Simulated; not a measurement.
AlAs:

```
CELL_PARAMETERS angstrom
4.00239 0.00000 0.00000
-2.00120 3.46617 0.00000
0.00000 0.00000 6.57780
ATOMIC_POSITIONS crystal
As 0.66667 0.33333 0.87532
As 0.33333 0.66667 0.37532
Al 0.66667 0.33333 0.50068
Al 0.33333 0.66667 0.00068
```

Measurements of this composition are mostly on another form, of space group No. 216.

```yaml
Program: an electronic-structure code
Task: single point
Functional: PBE
Potentials_or_basis: built-in PAW
Cutoff: "420 eV (not typed: the program's choice for these potentials)"
k_mesh: 8 × 8 × 4
Occupations: fermi-dirac, width 0.05 eV
Spin: no spin polarisation
```

On this cell: pressure 2.1 GPa; largest force 0.010 eV/Å; band gap on the k mesh 1.75 eV, indirect (least direct gap 1.79 eV).

The same run follows on a disturbed copy (atoms moved at random, drawn with an rms of 0.05 Å):

```xyz
4
Lattice="4.0024 0.0000 0.0000 -2.0012 3.4662 0.0000 0.0000 0.0000 6.5778" Properties=species:S:1:pos:R:3 pbc="T T T"
As    2.0092    1.1762    5.7079
As   -0.0297    2.3228    2.4725
Al    2.0032    1.1225    3.3374
Al    0.0033    2.2828    0.0026
```

Problem. What does the disturbed cell give?

Solution. The energy moves by +15.5 meV/atom; pressure 2.3 GPa; largest force 0.969 eV/Å; band gap on the k mesh 1.66 eV, indirect (least direct gap 1.72 eV).

Forces on the atoms (eV/Å):
```
As  -0.043 -0.385  0.888
As   0.248 -0.402 -0.023
Al  -0.231  0.393 -0.844
Al   0.025  0.394 -0.021
```

Stress tensor (GPa, compression positive):
```
 1.50  0.44 -0.19
 0.44  1.45  0.88
-0.19  0.88  3.87
```

A k mesh can miss the band edges.

Cost: of two timed runs behind this (PBE single point; inputs of 4 atoms), the shorter took 3.2 s of wall time and the longer 13 s, on 2 threads of Intel Xeon at 2.7 GHz. Launch command: `dft run input.yaml --threads 2 --pin off --max-ram 5120MiB --backend cpu --events-out ev --progress --plain --runs-dir out`. The hosts were shared with other jobs. The program was a development build.
